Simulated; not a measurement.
# Mn$_{3}$RhN: settings compared

The input file (plane waves):

```yaml
crystal:
  lattice:
    - [3.89220881, 0.0, 0.0]
    - [0.0, 3.89220881, 0.0]
    - [0.0, 0.0, 3.89220881]
  atoms:
    - { symbol: "N", position: [0.0, 0.0, 0.0] }
    - { symbol: Rh, position: [0.5, 0.5, 0.5] }
    - { symbol: Mn, position: [0.0, 0.5, 0.5] }
    - { symbol: Mn, position: [0.5, 0.0, 0.5] }
    - { symbol: Mn, position: [0.5, 0.5, 0.0] }
  symmetry: { tolerance: 0.0003 }
kpoints:
  mp_grid: { grid: [5, 5, 5], shift: [0, 0, 0] }
magnetization:
  spin_polarized: false
scf:
  occupations: { method: fermi_dirac, width: 0.0319 }
hamiltonian:
  pseudopotentials: { kind: paw }
  xc: r2scan
basis:
  ecutwfc: 500
output:
  forces: true
  stress: true
  eigenvalues: true
```

Run with:

```bash
dft run input.yaml --threads 1 --pin off --max-ram 2560MiB --backend cpu --events-out ev --progress --plain --runs-dir out
```

Origin of the cell: a database entry, scaled a little.

Output of this run (shortened):

```
Pseudopotentials: kind: paw
Pseudopotential: N, paw, valence charge 5, recommended cutoff 500 eV (meta_gga), N.paw
Pseudopotential: Rh, paw, valence charge 17, recommended cutoff 500 eV (meta_gga), Rh.paw
Pseudopotential: Mn, paw, valence charge 15, recommended cutoff 500 eV (meta_gga), Mn.paw
Functional definition: r2SCAN
  exchange = r2scan_x(k0 = k0, k1 = k1, a1 = a1)
  correlation = r2scan_c
Crystal: 5 atoms, lattice volume = 58.964 Å³
Basis set: ecut = 500 eV, 1503 PW (Γ), exchange–correlation on 120×120×120 points (64 copies of the dense FFT grid, shifted against one another)
Bands: 41, of which v1, the nominal top of the filled ones, is band 34 counted from 1 (33 counted from 0)
Symmetry: 48 space group operations
[… 11 lines left out …]
Initial density: superposition of atomic densities (neutral atoms: chi_scale 0, normalization atom), corrected by the library's trained network
Functional: x = r2scan, c = r2scan; τ floored in thin density (d = 2e-4 eV/Å³)
SCF iter   1: F=—  HF=-18491.862086 eV  Δρ=6.70e-2  dr2=2.77e0  dr2_τ=4.98e-1
SCF iter   2: F=—  HF=-18492.155219 eV  Δρ=8.77e-2  dr2=4.12e0  dr2_τ=2.87e-1  defer=4
SCF iter   3: F=—  HF=-18491.793024 eV  Δρ=2.73e-2  dr2=3.05e-1  dr2_τ=1.07e-2  defer=4
SCF iter   4: F=—  HF=-18491.769216 eV  Δρ=6.92e-3  dr2=2.79e-2  dr2_τ=4.74e-3  defer=5
SCF iter   5: F=—  HF=-18491.769670 eV  Δρ=2.77e-3  dr2=1.48e-3  dr2_τ=1.28e-4  defer=5
[… 2 lines left out …]
SCF iter   8: F=—  HF=-18491.770841 eV  Δρ=1.24e-4  dr2=8.85e-6  dr2_τ=4.15e-7  defer=5
SCF iter   9: F=—  HF=-18491.770860 eV  Δρ=1.10e-4  dr2=4.19e-6  dr2_τ=6.08e-8  defer=5
SCF iter  10: F=—  HF=-18491.770860 eV  Δρ=2.00e-5  dr2=1.48e-7  dr2_τ=1.39e-8  defer=5
SCF iter  11: F=—  HF=-18491.770860 eV  Δρ=2.58e-5  dr2=3.89e-7  dr2_τ=1.32e-8
SCF iter  12: F=-18491.770860 eV  HF=-18491.770860 eV  Δρ=3.10e-6  dr2=4.78e-9  dr2_τ=4.35e-10
SCF 1 converged in 12 iterations: F = -18491.770860 eV  dr2 = 4.78e-9
SCF converged after 12 iterations
Free energy (F): -18491.770860 eV
Harris-Foulkes:  -18491.770860 eV  (|F-HF|=2.40e-9)
Internal energy: -18491.751998 eV  (E = F + TS)
E sigma→0 (E₀):  -18491.761429 eV
Entropy (-TS):   -0.018862 eV (-3.772 meV/atom)
Fermi energy:    17.509861 eV
--- Per-component energies (eV) ---
  E_band       = -859.666695
  E_kinetic    = 1653.585549
  E_local      = -9140.478557  (includes V_loc(G=0)·N_el)
  E_nonlocal   = 1153.983227
  E_hartree    = 3780.051498
  E_xc         = -610.444253
  E_vxc        = -891.862781  (∫ρ·V_xc dr)
  E_paw        = -7673.209958  (= ΣΔE_a)
  E_vpaw       = -1255.457878  (= ΣTr[D̂ρ^β])
  E_aug_tail   = 0.000710  (compensation charges beyond the density's cutoff)
  E_vtau       = 60.457793  (kinetic-family band-sum trace: ∫τ·v_τ [+ j·A + Jᵃ·Aᵃ] dr)
  E_ewald      = -7653.991560
  E_core_change = -1.248653  (= ΣΔE_core)
  E_smearing   = -0.018862  (= −TS)
  Σ components = -18491.770860   (vs F -18491.770860, Δ=0.00e0)
--- Forces (eV/Å), atoms counted from 1 ---
  atom   1  N     -0.000000    -0.000000    -0.000000
  atom   2  Rh     0.000000    -0.000000    -0.000000
  atom   3  Mn     0.000000    -0.000000    -0.000000
  atom   4  Mn     0.000000    -0.000000    -0.000000
  atom   5  Mn     0.000000     0.000000    -0.000000
  max |Σ_I F_I| component: 0.0 eV/Å
--- Stress (GPa, compression-positive) ---
       82.746786      -0.000000       0.000000
       -0.000000      82.746786       0.000000
        0.000000       0.000000      82.746786
  P = ⅓ Tr σ = 82.7468 GPa (827.468 kbar)
```

The same input was run again with these changes:

1. `scf.n_extra_bands` default → 16; `hamiltonian.xc` r2scan → pbe
2. `kpoints.mp_grid.shift` [0, 0, 0] → [0.5, 0.5, 0.5]
3. `crystal.symmetry` { tolerance: 0.0003 } → { detect: false }; `scf.n_extra_bands` default → 8
4. `scf.mixing.preconditioner` default → kerker_dos

```csv
run,end,SCF iterations,P (GPa),max force component (eV/Å),moment (μB),ΔE(σ→0) (meV/atom)
base,converged,12,82.75,0.000,–,0
1,converged,8,88.34,0.000,–,–
2,converged,11,83.37,0.000,–,-40.34
3,converged,15,82.75,0.000,–,0.00
4,converged,13,82.75,0.000,–,0.00
```

Energies are compared only where functional, datasets, charge and starting cell are the same.

Caveats of the base run: no spin polarisation, so a magnetic state may lie lower; the k mesh is coarse if the cell is a metal.

The base run took 6.7 s of wall time on 1 CPU thread(s) of a shared host, from the program's own first density.
